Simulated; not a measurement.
A first try at a band structure of Rb, space group I4/mmm, using the program's Python interface.

The cells in order, each with its output:

```python
import dft as az
import matplotlib.pyplot as plt
import numpy as np
from pymatgen.core import Lattice, Structure
from pymatgen.io.ase import AseAtomsAdaptor

WIDTH_EV = 0.1
CUTOFF_EV = 600
N_EMPTY = 8
```

```python
pmg_structure = Structure(
    Lattice([(-2.954512, 2.954512, 2.730845), (2.954512, -2.954512, 2.730845), (2.954512, 2.954512, -2.730845)]),
    ["Rb"],
    [
        (0.0, 0.0, 0.0),
    ],
)
xtal = az.Crystal.from_ase(AseAtomsAdaptor.get_atoms(pmg_structure))
```

```python
[site.symbol for site in xtal.resolved().sites]
```

    ['Rb']

```python
# high-symmetry points in fractions of the reciprocal vectors
path = [
    ("G", (0.0, 0.0, 0.0)),
    ("X", (0.0, 0.0, 0.5)),
    ("M", (-0.5, 0.5, 0.5)),
    ("G", (0.0, 0.0, 0.0)),
    ("Z", (0.46358, 0.46358, -0.46358)),
]
calculation = xtal.calculation()
calculation = calculation.occupations(az.OccupationsMethod.FERMI_DIRAC, width=WIDTH_EV)
calculation = calculation.kpoints(4, 4)
calculation = calculation.basis(CUTOFF_EV)
calculation = calculation.functional(az.Functional.R2SCAN)
calculation = calculation.band_structure([point for _, point in path], intervals=6)
calculation = calculation.scf(extra_bands=N_EMPTY)
calculation = calculation.density()
result = calculation.run(threads=1)
data = result.report

{key: value for key, value in data.items() if isinstance(value, (int, float)) and "ev" in key}
```

    Traceback (most recent call last):
      File "<cell 4>", line 11, in <module>
        calculation = calculation.kpoints(4, 4)
      ...
    dft.errors.InputError: .kpoints: what is read by position is the divisions, one whole number for all three axes or three, or the one word "gamma", got (4, 4). The rest is named: spacing=, density=, length=, shift= (mesh steps: half a step is 0.5), center=, and points= for k-points listed one by one  [kpoints.mp_grid.grid]

Why does it end like this?

The fault: the mesh has two divisions, not one or three. The change:

```diff
--- before
+++ after
@@
 WIDTH_EV = 0.1
+K_SPACING = 0.32
 CUTOFF_EV = 600
@@
 calculation = calculation.occupations(az.OccupationsMethod.FERMI_DIRAC, width=WIDTH_EV)
-calculation = calculation.kpoints(4, 4)
+calculation = calculation.kpoints(spacing=K_SPACING)
 calculation = calculation.basis(CUTOFF_EV)
```

The cells in order, each with its output:

**Cell 1**
```python
import dft as az
import matplotlib.pyplot as plt
import numpy as np
from pymatgen.core import Lattice, Structure
from pymatgen.io.ase import AseAtomsAdaptor

WIDTH_EV = 0.1
K_SPACING = 0.32
CUTOFF_EV = 600
N_EMPTY = 8
```

**Cell 2**
```python
pmg_structure = Structure(
    Lattice([(-2.954512, 2.954512, 2.730845), (2.954512, -2.954512, 2.730845), (2.954512, 2.954512, -2.730845)]),
    ["Rb"],
    [
        (0.0, 0.0, 0.0),
    ],
)
xtal = az.Crystal.from_ase(AseAtomsAdaptor.get_atoms(pmg_structure))
```

**Cell 3**
```python
[site.symbol for site in xtal.resolved().sites]
```
Output:
```text
['Rb']
```

**Cell 4**
```python
# high-symmetry points in fractions of the reciprocal vectors
path = [
    ("G", (0.0, 0.0, 0.0)),
    ("X", (0.0, 0.0, 0.5)),
    ("M", (-0.5, 0.5, 0.5)),
    ("G", (0.0, 0.0, 0.0)),
    ("Z", (0.46358, 0.46358, -0.46358)),
]
calculation = xtal.calculation()
calculation = calculation.occupations(az.OccupationsMethod.FERMI_DIRAC, width=WIDTH_EV)
calculation = calculation.kpoints(spacing=K_SPACING)
calculation = calculation.basis(CUTOFF_EV)
calculation = calculation.functional(az.Functional.R2SCAN)
calculation = calculation.band_structure([point for _, point in path], intervals=6)
calculation = calculation.scf(extra_bands=N_EMPTY)
calculation = calculation.density()
result = calculation.run(threads=1)
data = result.report

{key: value for key, value in data.items() if isinstance(value, (int, float)) and "ev" in key}
```
Output:
```text
{'gap_by_band_count_ev': -3.1725486000803103,
 'fermi_energy_ev': 1.7989459796026677,
 'harris_foulkes_ev': -3278.019936768557,
 'free_energy_ev': -3278.019936772612,
 'internal_energy_ev': -3277.993497107781,
 'lagrangian_ev': -3278.019936772612,
 'energy_sigma0_ev': -3278.0067169401964,
 'lagrangian_sigma0_ev': -3278.0067169401964,
 'lagrangian_above_aufbau_ev': -0.018243943088392445,
 'entropy_ts_ev': 0.026439664830847816,
 'loop_fermi_energy_ev': 1.7989459796026677,
 'occupations_fermi_energy_ev': 1.7989459797492615}
```

**Cell 5**
```python
type(result).__name__, type(data).__name__
```
Output:
```text
('RunOutcome', 'dict')
```

**Cell 6**
```python
sorted(key for key in data if key.endswith("_ev"))
```
Output:
```text
['eigenvalues_ev', 'energy_sigma0_ev', 'entropy_ts_ev', 'fermi_energy_ev', 'free_energy_ev',
 'gap_by_band_count_ev', 'harris_foulkes_ev', 'internal_energy_ev', 'lagrangian_above_aufbau_ev',
 'lagrangian_ev', 'lagrangian_sigma0_ev', 'loop_eigenvalues_ev', 'loop_fermi_energy_ev',
 'occupations_fermi_energy_ev', 'residual_norms_ev']
```

**Cell 7**
```python
n_atoms = len(data["lattice"]["sites"])
print("F =", round(data["free_energy_ev"], 4), "eV for", n_atoms, "atoms")
print("E(sigma -> 0) =", round(data["energy_sigma0_ev"], 4), "eV, TS =", round(data["entropy_ts_ev"], 5), "eV")
print("closed by", data["closed_by"], "after", data["n_iterations"], "iterations")
```
Output:
```text
F = -3278.0199 eV for 1 atoms
E(sigma -> 0) = -3278.0067 eV, TS = 0.02644 eV
closed by deck_thresholds after 7 iterations
```

**Cell 8**
```python
field = sum(channel.density_e_per_ang3 for channel in result.density().channels[:2])
fig, ax = plt.subplots(figsize=(4, 3.4))
shown = ax.imshow(np.log10(np.clip(field[:, :, 0].T, 1e-3, None)), origin="lower", extent=(0, 1, 0, 1))
fig.colorbar(shown, label="log10 density (e/A^3)")
ax.set(xlabel="fraction of grid vector 1", ylabel="fraction of grid vector 2")
fig.savefig("density_plane.png", dpi=100)
print(f"plane through the origin: {field[:, :, 0].min():.4f} to {field[:, :, 0].max():.4f} e/A^3")
```
Output:
```text
plane through the origin: 0.0129 to 2.1417 e/A^3
```

**Cell 9**
```python
bands = result.band_structure()
fermi = bands.fermi_energy_ev
print(f"zero of the bands: {fermi:.3f} eV, the Fermi level found on the SCF mesh")
for spin, channel in enumerate(bands.channels):
    print("channel", spin, "- computed levels within 4 eV of the Fermi level")
    for i, (label, _) in enumerate(path):
        levels = channel.eigenvalues_ev[i * 6] - fermi
        print(f"  {label:3s}", " ".join(f"{e:7.3f}" for e in levels if abs(e) < 4))
```
Output:
```text
zero of the bands: 1.799 eV, the Fermi level found on the SCF mesh
channel 0 - computed levels within 4 eV of the Fermi level
  G    -2.023   3.803
  X     0.277   0.570   3.200
  M     1.245   1.471   3.132   3.132   3.985
  G    -2.023   3.803
  Z     1.272   1.439   3.121   3.121   3.854
```

Caveats:
- Total energies depend on the potentials; only differences at equal settings carry meaning. A total without «per atom» is that of the cell as typed.
- The mesh is modest for a metal, so energies can be off by several to tens of meV an atom and pressures by half a GPa or more; differences at equal mesh fare better.
- The zero of the levels is a convention of the potentials, so an absolute Fermi energy is no work function.
- A gap by band count of zero or less means overlapping bands, a metal, and at an odd count of electrons it is no gap at all.
- The fields are valence quantities on the plane-wave grid; their values near the nuclei depend on the potentials.
- This isn't the structure that Rb takes at ambient conditions.
- Levels are Kohn-Sham eigenvalues on this mesh, without spin-orbit coupling.
- Finished in 8.8 s on 1 thread of Arm Neoverse V1, with other jobs on the host, peak memory 0.63 GiB.

(Lines on the test bed's own set-up are left out of the output.)
